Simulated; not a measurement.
**HfTe2: from a first cell to all-electron results**

Aim: relax HfTe2, then solve it with and without frozen cores. Methods of the runs shown: PAW and LAPW. Its runs: cell and atoms relaxed (PAW); the reference run (LAPW and PAW).

Program: an electronic-structure code. Level of theory: DFT PBEsol, with the methods named in each step. These are calculated values, not measurements.

## (1) The structure to begin with

It takes space group P-3m1 (No. 164, trigonal). The conventional cell has a = 3.992 Å, b = 3.992 Å, c = 7.032 Å, α = 90.00°, β = 90.00°, γ = 120.00°. Hf (site symmetry -3m) has 6 Te at 2.89 Å as nearest neighbours. Around Te (site symmetry 3m) lie 3 Hf at 2.89 Å.

Structure file:

```xyz
3
Lattice="3.9924 0.0000 0.0000 -1.9962 3.4575 0.0000 0.0000 0.0000 7.0324" Properties=species:S:1:pos:R:3 pbc="T T T"
Hf    0.0000    0.0000    0.0000
Te    0.0000    2.3050    1.7391
Te    1.9962    1.1525    5.2933
```

Atoms are numbered in the order of the input: Hf1, Te2, Te3.

## (2) Cell and atoms relaxed, PAW

File input.yaml:

```yaml
crystal:
  lattice:
    - [3.9924001523, 0.0, 0.0]
    - [-1.9962000762, 3.457519954, 0.0]
    - [0.0, 0.0, 7.03236271]
  atoms:
    - { symbol: Hf, position: [0.0, 0.0, 0.0] }
    - { symbol: Te, position: [0.3333333333, 0.6666666667, 0.24730065] }
    - { symbol: Te, position: [0.6666666667, 0.3333333333, 0.75269935] }
kpoints:
  mp_grid: { grid: [10, 10, 5] }
scf:
  occupations: { method: fermi_dirac, width: 0.05 }
hamiltonian:
  xc: pbesol
  pseudopotentials: { kind: paw }
output:
  forces: true
  stress: true
  write_density: true
  write_potential: true
  elf: true
  volumetric_format: npy
relax:
  f_tol: 0.005
  max_steps: 50
  cell: {}
```

Started as:

```sh
dft run input.yaml --threads 1 --pin off --max-ram 3072MiB --backend cpu --events-out ev --progress --plain --runs-dir out
```

After this run come: The relaxed cell, LAPW; The relaxed cell, PAW.

Before running it: what results should come out? Wanted: volume, relaxed; gap.

As calculated:

| quantity | value |
| --- | --- |
| volume, relaxed (PAW) | 28.666 Å³/atom, P-3m1 |
| gap (LAPW) | none |

Relaxing changes the volume by -11.4 %, to 28.67 Å³/atom. Bands cross the Fermi level: the crystal is a metal at this level. Hf 5d carries the largest share, 52 %, of the projected states within 0.3 eV of the Fermi level. The projection holds only the free atom's occupied shells (Hf 6s, Hf 5d, Te 5s, Te 5p in this range). PAW lies -0.01 GPa from LAPW in pressure. Spin-orbit coupling is left out, though the cell holds Hf; in elements this heavy it can shift bands and gaps by tenths of an eV.

Cost: 3 timed runs behind this (inputs of 3 atoms) took 11 s to 2 min of wall time each, on one thread of Arm Neoverse V2. The hosts were shared with other jobs. The program was a development build.
